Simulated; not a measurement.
Input for the program (plane-wave DFT, PAW):

```yaml
crystal:
  lattice:
    - [-2.8936900806, 2.8936900806, 4.8124795629]
    - [2.8936900806, -2.8936900806, 4.8124795629]
    - [2.8936900806, 2.8936900806, -4.8124795629]
  atoms:
    - { symbol: Ge, position: [0.75, 0.25, 0.5] }
    - { symbol: Ge, position: [0.0, 0.0, 0.0] }
    - { symbol: Se, position: [0.6267139431, 0.625, 0.5017139431] }
    - { symbol: Se, position: [0.375, 0.8767139431, 0.0017139431] }
    - { symbol: Se, position: [0.875, 0.3732860569, 0.9982860569] }
    - { symbol: Se, position: [0.1232860569, 0.125, 0.4982860569] }
basis:
  ecutwfc: 420
kpoints:
  mp_grid: { grid: [6, 6, 6] }
hamiltonian:
  xc: pbe
scf:
  occupations: { method: gaussian, width: 0.02 }
output:
  forces: true
  stress: true
  eigenvalues: true
relax:
  adjacent_minimum: "off"
  f_tol: 0.01
  max_steps: 30
  cell: { stress_tol: 0.1, fix: [volume] }
```

Launched with
```bash
dft run input.yaml --threads 1 --pin off --max-ram 2560MiB --backend cpu --events-out ev --progress --plain --runs-dir out
```

These are results of DFT PBE, scalar-relativistic, plane waves, PAW, not measurements.

Part of what the program printed, abridged (iterations and final results):

```
SCF iter   1: F=—  HF=-30467.731504 eV  |F-HF|=—  |Δ(HF+E_count)|=         —  Δρ=1.15e-3  dr2=2.00e-3  ethr=1.77e-3  ⟨swp⟩=6.1  Hψ=6218  notcnv=0
SCF iter   2: F=—  HF=-30467.730609 eV  |F-HF|=—  |Δ(HF+E_count)|=   8.95e-4  Δρ=7.10e-4  dr2=5.50e-4  ethr=2.17e-6  ⟨swp⟩=2.0  Hψ=2940  notcnv=0  defer=88
SCF iter   3: F=—  HF=-30467.730756 eV  |F-HF|=—  |Δ(HF+E_count)|=   1.47e-4  Δρ=2.60e-4  dr2=7.68e-5  ethr=5.97e-7  ⟨swp⟩=2.0  Hψ=2372  notcnv=0  defer=88
SCF iter   4: F=—  HF=-30467.730903 eV  |F-HF|=—  |Δ(HF+E_count)|=   1.47e-4  Δρ=8.47e-5  dr2=7.81e-6  ethr=8.35e-8  ⟨swp⟩=2.0  Hψ=2072  notcnv=0  defer=88
SCF iter   5: F=—  HF=-30467.730914 eV  |F-HF|=—  |Δ(HF+E_count)|=   1.09e-5  Δρ=3.06e-5  dr2=1.07e-6  ethr=8.49e-9  ⟨swp⟩=2.0  Hψ=2372  notcnv=0  defer=88
SCF iter   6: F=—  HF=-30467.730914 eV  |F-HF|=—  |Δ(HF+E_count)|=   1.82e-7  Δρ=1.05e-5  dr2=1.49e-7  ethr=1.16e-9  ⟨swp⟩=2.0  Hψ=2972  notcnv=0  defer=88
SCF iter   7: F=-30467.730914 eV  HF=-30467.730914 eV  |F-HF|=1.95e-8  |Δ(HF+E_count)|=   2.88e-8  Δρ=2.86e-6  dr2=1.28e-8  ethr=1.09e-10  ⟨swp⟩=8.6  Hψ=7108  notcnv=0
SCF 1 converged in 7 iterations: F = -30467.730914 eV  dr2 = 1.28e-8
relax step   1: F+E_penalty+E_count = -30467.73091396 eV  Δ(F+E_penalty+E_count) = +0.000e0 eV  max|allowed force component| = 2.871e-1 eV/Å  Δτ_max = 0.0000 Å  P = +2.971 GPa  Ω = 161.188 Å³  fix = [volume]  reactions: volume +2.971 GPa (7 SCF iters, dr2 threshold 1.00e-7 eV, accepted)
Initial density: handed on by an earlier stage of this run
Initial wavefunctions: those handed on with the density
SCF iter   1: F=—  HF=-30467.749542 eV  |F-HF|=—  |Δ(HF+E_count)|=         —  Δρ=1.68e-3  dr2=2.43e-3  ethr=2.69e-6  ⟨swp⟩=2.1  Hψ=6395  notcnv=0
SCF iter   2: F=—  HF=-30467.749372 eV  |F-HF|=—  |Δ(HF+E_count)|=   1.70e-4  Δρ=8.95e-4  dr2=7.05e-4  ethr=2.64e-6  ⟨swp⟩=2.8  Hψ=3035  notcnv=0
SCF iter   3: F=—  HF=-30467.749437 eV  |F-HF|=—  |Δ(HF+E_count)|=   6.53e-5  Δρ=1.45e-4  dr2=3.26e-5  ethr=7.67e-7  ⟨swp⟩=2.5  Hψ=2834  notcnv=0
SCF iter   4: F=—  HF=-30467.749481 eV  |F-HF|=—  |Δ(HF+E_count)|=   4.36e-5  Δρ=5.18e-5  dr2=3.94e-6  ethr=3.55e-8  ⟨swp⟩=2.0  Hψ=3060  notcnv=0
SCF iter   5: F=-30467.749483 eV  HF=-30467.749482 eV  |F-HF|=4.48e-7  |Δ(HF+E_count)|=   1.76e-6  Δρ=1.70e-5  dr2=5.88e-7  ethr=6.52e-10  ⟨swp⟩=5.8  Hψ=7183  notcnv=0
SCF 2 converged in 5 iterations: F = -30467.749483 eV  dr2 = 5.88e-7
relax step   2: F+E_penalty+E_count = -30467.74948290 eV  Δ(F+E_penalty+E_count) = -1.857e-2 eV  max|allowed force component| = 2.602e-4 eV/Å  Δτ_max = 0.0331 Å  P = +1.815 GPa  Ω = 161.188 Å³  energy of the carried Pulay correction = +5.519e-18 eV  fix = [volume]  reactions: volume +1.815 GPa (5 SCF iters, dr2 threshold 6.00e-7 eV, accepted)
SCF iter   1: F=—  HF=-30467.750174 eV  |F-HF|=—  |Δ(HF+E_count)|=         —  Δρ=2.41e-4  dr2=6.56e-5  ethr=5.08e-8  ⟨swp⟩=3.0  Hψ=7370  notcnv=0
SCF iter   2: F=—  HF=-30467.750170 eV  |F-HF|=—  |Δ(HF+E_count)|=   3.63e-6  Δρ=1.37e-4  dr2=2.23e-5  ethr=5.08e-8  ⟨swp⟩=1.0  Hψ=1680  notcnv=0
SCF iter   3: F=—  HF=-30467.750173 eV  |F-HF|=—  |Δ(HF+E_count)|=   2.38e-6  Δρ=1.62e-5  dr2=4.82e-7  ethr=2.43e-8  ⟨swp⟩=2.0  Hψ=2160  notcnv=0
SCF iter   4: F=—  HF=-30467.750173 eV  |F-HF|=—  |Δ(HF+E_count)|=   4.14e-7  Δρ=6.27e-6  dr2=8.37e-8  ethr=5.47e-11  ⟨swp⟩=5.4  Hψ=7161  notcnv=0
SCF iter   5: F=-30467.750173 eV  HF=-30467.750173 eV  |F-HF|=1.72e-8  |Δ(HF+E_count)|=   3.12e-8  Δρ=2.45e-6  dr2=1.09e-8  ethr=5.47e-11  ⟨swp⟩=4.1  Hψ=5995  notcnv=0
SCF 3 converged in 5 iterations: F = -30467.750173 eV  dr2 = 1.09e-8
relax step   3: F+E_penalty+E_count = -30467.75017322 eV  Δ(F+E_penalty+E_count) = -6.903e-4 eV  max|allowed force component| = 1.878e-3 eV/Å  Δτ_max = 0.0024 Å  P = +1.783 GPa  Ω = 161.188 Å³  energy of the carried Pulay correction = -2.759e-18 eV  fix = [volume]  reactions: volume +1.783 GPa (5 SCF iters, dr2 threshold 5.03e-8 eV, accepted)
SCF iter   1: F=—  HF=-30467.751490 eV  |F-HF|=—  |Δ(HF+E_count)|=         —  Δρ=1.06e-3  dr2=1.32e-3  ethr=1.46e-6  ⟨swp⟩=2.5  Hψ=8701  notcnv=0
SCF iter   2: F=—  HF=-30467.751432 eV  |F-HF|=—  |Δ(HF+E_count)|=   5.87e-5  Δρ=6.05e-4  dr2=4.49e-4  ethr=1.43e-6  ⟨swp⟩=1.0  Hψ=1680  notcnv=0
SCF iter   3: F=—  HF=-30467.751469 eV  |F-HF|=—  |Δ(HF+E_count)|=   3.68e-5  Δρ=8.49e-5  dr2=1.13e-5  ethr=4.88e-7  ⟨swp⟩=2.0  Hψ=2160  notcnv=0
SCF iter   4: F=—  HF=-30467.751513 eV  |F-HF|=—  |Δ(HF+E_count)|=   4.49e-5  Δρ=4.27e-5  dr2=2.88e-6  ethr=1.22e-8  ⟨swp⟩=2.0  Hψ=3060  notcnv=0
SCF iter   5: F=—  HF=-30467.751516 eV  |F-HF|=—  |Δ(HF+E_count)|=   2.30e-6  Δρ=1.29e-5  dr2=3.70e-7  ethr=3.13e-9  ⟨swp⟩=2.0  Hψ=2460  notcnv=0
SCF iter   6: F=-30467.751516 eV  HF=-30467.751516 eV  |F-HF|=4.52e-8  |Δ(HF+E_count)|=   5.45e-7  Δρ=3.60e-6  dr2=3.03e-8  ethr=3.84e-11  ⟨swp⟩=3.1  Hψ=6948  notcnv=0
SCF 4 converged in 6 iterations: F = -30467.751516 eV  dr2 = 3.03e-8
relax step   4: F+E_penalty+E_count = -30467.75151638 eV  Δ(F+E_penalty+E_count) = -1.343e-3 eV  max|allowed force component| = 1.909e-3 eV/Å  Δτ_max = 0.0097 Å  P = +1.659 GPa  Ω = 161.188 Å³  energy of the carried Pulay correction = +5.519e-18 eV  fix = [volume]  reactions: volume +1.659 GPa (6 SCF iters, dr2 threshold 3.54e-8 eV, accepted)
Initial wavefunctions: pseudopotential atomic-orbital guess (no wavefunctions were taken with the density)
SCF iter   1: F=—  HF=-30467.731754 eV  |F-HF|=—  |Δ(HF+E_count)|=         —  Δρ=6.71e-4  dr2=2.09e-5  ethr=1.03e-7  ⟨swp⟩=3.0  Hψ=10086  notcnv=0
SCF iter   2: F=—  HF=-30467.746509 eV  |F-HF|=—  |Δ(HF+E_count)|=   1.48e-2  Δρ=3.38e-4  dr2=4.02e-6  ethr=2.27e-8  ⟨swp⟩=2.0  Hψ=2458  notcnv=0
SCF iter   3: F=—  HF=-30467.751302 eV  |F-HF|=—  |Δ(HF+E_count)|=   4.79e-3  Δρ=7.13e-5  dr2=3.78e-7  ethr=4.37e-9  ⟨swp⟩=2.9  Hψ=3146  notcnv=0
SCF iter   4: F=—  HF=-30467.751513 eV  |F-HF|=—  |Δ(HF+E_count)|=   2.11e-4  Δρ=1.00e-5  dr2=5.92e-8  ethr=4.11e-10  ⟨swp⟩=2.0  Hψ=3060  notcnv=0
SCF iter   5: F=—  HF=-30467.751517 eV  |F-HF|=—  |Δ(HF+E_count)|=   3.57e-6  Δρ=1.95e-6  dr2=1.06e-8  ethr=6.44e-11  ⟨swp⟩=2.0  Hψ=3060  notcnv=0
SCF iter   6: F=—  HF=-30467.751517 eV  |F-HF|=—  |Δ(HF+E_count)|=   2.44e-8  Δρ=3.64e-7  dr2=3.58e-10  ethr=1.15e-11  ⟨swp⟩=2.0  Hψ=2160  notcnv=0
SCF iter   7: F=-30467.751517 eV  HF=-30467.751517 eV  |F-HF|=3.64e-12  |Δ(HF+E_count)|=  7.24e-10  Δρ=7.81e-8  dr2=8.44e-12  ethr=1.00e-12  ⟨swp⟩=4.0  Hψ=5037  notcnv=0
SCF 5 converged in 7 iterations: F = -30467.751517 eV  dr2 = 8.44e-12
SCF converged after 7 iterations
Free energy (F): -30467.751517 eV
Harris-Foulkes:  -30467.751517 eV  (|F-HF|=3.64e-12)
Internal energy: -30467.751517 eV  (E = F + TS)
E sigma→0 (E₀):  -30467.751517 eV
Fermi energy:    6.890384 eV
--- Per-component energies (eV) ---
  E_band       = -1986.514075
  E_kinetic    = 693.421301
  E_local      = -15828.512673  (includes V_loc(G=0)·N_el)
  E_nonlocal   = -1542.959517
  E_hartree    = 7482.081679
  E_xc         = -565.979136
  E_vxc        = -519.140460  (∫ρ·V_xc dr)
  E_paw        = -11686.997294  (= ΣΔE_a)
  E_vpaw       = 246.515758  (= ΣTr[D̂ρ^β])
  E_aug_tail   = -0.001865  (compensation charges beyond the density's cutoff)
  E_ewald      = -9018.804013
  E_smearing   =  0.000000  (= −TS)
--- Forces (eV/Å), atoms counted from 1 ---
  atom   1  Ge     0.00000000     0.00000000     0.00000000
  atom   2  Ge     0.00000000     0.00000000     0.00000000
  atom   3  Se     0.00000000     0.00190294     0.00000000
  atom   4  Se     0.00190294     0.00000000     0.00000000
  atom   5  Se    -0.00190294     0.00000000     0.00000000
  atom   6  Se     0.00000000    -0.00190294     0.00000000
--- Stress (GPa, compression-positive) ---
        1.660306       0.000000       0.000000
        0.000000       1.660306       0.000000
        0.000000       0.000000       1.656573
  P = ⅓ Tr σ = 1.6591 GPa (16.591 kbar)
--- Band table (eV; the first three rows and the last of 30) ---
  k-point 0: bands = ["-41.0128", "-41.0125", "-41.0124", "-41.0124", "-41.0117", "-41.0115", "-41.0115", "-41.0113", "-40.8612", "-40.8610", "-40.8610", "-40.8609", "-40.8114", "-40.8113", "-40.8112", "-40.8112", "-40.7789", "-40.7788", "-40.7788", "-40.7788", "-18.6068", "-18.5994", "-18.5994", "-18.5951", "-18.5858", "-18.5858", "-18.5669", "-18.5665", "-18.5624", "-18.5617", "-8.0141", "-6.0518", "-6.0518", "-5.7246", "-2.7780", "-0.0196", "1.8148", "1.8148", "2.4646", "2.7026", "3.9793", "4.1740", "4.1740", "5.9330", "5.9330", "6.2440", "7.8200", "8.2243", "8.5285", "10.4980", "10.4980", "10.8652", "12.6085", "12.6085", "13.2317", "14.0747"]
  k-point 1: bands = ["-41.0127", "-41.0125", "-41.0124", "-41.0124", "-41.0117", "-41.0115", "-41.0114", "-41.0113", "-40.8612", "-40.8610", "-40.8610", "-40.8609", "-40.8113", "-40.8113", "-40.8112", "-40.8112", "-40.7789", "-40.7789", "-40.7788", "-40.7788", "-18.6065", "-18.6001", "-18.5984", "-18.5946", "-18.5866", "-18.5866", "-18.5665", "-18.5659", "-18.5627", "-18.5619", "-7.8794", "-6.2209", "-6.1147", "-5.7789", "-2.5850", "-0.2589", "1.8038", "2.0118", "2.6399", "2.7663", "4.0917", "4.2579", "4.3266", "5.2325", "5.8658", "5.8869", "8.3558", "8.3829", "9.2104", "10.3387", "10.5879", "11.0929", "11.9587", "12.3761", "13.6462", "14.0641"]
  k-point 2: bands = ["-41.0126", "-41.0125", "-41.0124", "-41.0124", "-41.0117", "-41.0115", "-41.0114", "-41.0113", "-40.8611", "-40.8610", "-40.8610", "-40.8609", "-40.8113", "-40.8113", "-40.8112", "-40.8112", "-40.7789", "-40.7789", "-40.7788", "-40.7788", "-18.6055", "-18.6017", "-18.5958", "-18.5933", "-18.5888", "-18.5885", "-18.5657", "-18.5646", "-18.5635", "-18.5624", "-7.5131", "-6.5871", "-6.2074", "-5.9627", "-2.1333", "-0.8541", "2.0585", "2.3862", "2.4127", "3.2402", "3.7861", "4.4011", "4.8792", "5.1625", "5.5832", "5.8563", "8.2736", "8.2770", "9.7684", "10.4703", "10.6130", "10.9921", "11.1997", "12.4902", "13.6849", "13.8495"]
  k-point 29: bands = ["-41.0127", "-41.0127", "-41.0123", "-41.0123", "-41.0115", "-41.0115", "-41.0115", "-41.0115", "-40.8610", "-40.8610", "-40.8610", "-40.8610", "-40.8113", "-40.8113", "-40.8112", "-40.8112", "-40.7789", "-40.7789", "-40.7788", "-40.7788", "-18.6013", "-18.6013", "-18.6009", "-18.6009", "-18.5837", "-18.5837", "-18.5664", "-18.5664", "-18.5625", "-18.5625", "-7.1264", "-7.1264", "-6.1029", "-6.1029", "-1.3964", "-1.3964", "2.5306", "2.5306", "3.6622", "3.6622", "4.0518", "4.0518", "4.2440", "4.2440", "5.6304", "5.6304", "7.5370", "7.5370", "8.8623", "8.8623", "10.4885", "10.4885", "12.5689", "12.5689", "13.0046", "13.0046"]
--- Relaxed structure (4 steps of the walk, 4 accepted, 1 SCFs on fresh bases) ---
  F+E_penalty+E_count = -30467.75151696 eV   max|allowed force component| = 1.903e-3 eV/Å   (the final SCF, on the basis selected at the relaxed cell)
  cell:  # Å, volume = 161.1881 Å³
    - [-2.86313450, 2.86313450, 4.91574592]
    - [2.86313450, -2.86313450, 4.91574592]
    - [2.86313450, 2.86313450, -4.91574592]
  atoms:
    - { symbol: Ge, position: [0.75, 0.24999999, 0.49999999] }
    - { symbol: Ge, position: [0.0, 0.0, 0.0] }
    - { symbol: Se, position: [0.61890364, 0.62499999, 0.49390364] }
    - { symbol: Se, position: [0.37500000, 0.86890364, -0.00609635] }
    - { symbol: Se, position: [0.87500000, 0.38109635, 1.00609635] }
    - { symbol: Se, position: [0.13109635, 0.125, 0.50609635] }
```

The relaxation met its thresholds.

Time: 51 s on 1 thread of Intel(R) Xeon(R) 6975P-C (Granite Rapids), with other jobs on the host, peak memory 0.57 GiB.